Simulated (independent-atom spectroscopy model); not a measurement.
# La₂MgNi₂: electron backscattering and penetration

Material: La₂MgNi₂, density 6.174 g/cm³ (from a DFT-relaxed cell). Simulated by single-scattering Monte Carlo in a thick homogeneous target (6000 tracks per energy, so values carry statistical noise): Dirac partial-wave elastic cross sections of free atoms and continuous slowing down by the Joy-Luo formula, without straggling or secondary electrons. Tracks are followed down to 3 % of the beam energy or 100 eV, whichever is larger.

Input settings:

```yaml
task: "sem"
elements: ["La", "Mg", "Ni"]
counts: [2, 1, 2]
density: 6.174   # g/cm^3
beam_energy: [5, 7, 50]   # keV
tilt: 70   # deg
```

Beam tilt 70° from the normal.

| beam (keV) | backscatter coefficient | mean exit energy / beam energy | depth holding 99 % of tracks (nm) | median deposition depth (nm) | radius holding 90 % of exits (nm) |
| --- | --- | --- | --- | --- | --- |
| 5 | 0.62 | 0.81 | 150 | 34 | 86 |
| 7 | 0.63 | 0.82 | 240 | 59 | 150 |
| 50 | 0.64 | 0.85 | 6000 | 1600 | 3400 |

Run: 1.3 s of CPU time on 1 thread of Intel(R) Xeon(R) Processor @ 2.60GHz (shared host), peak memory 0.87 GiB.
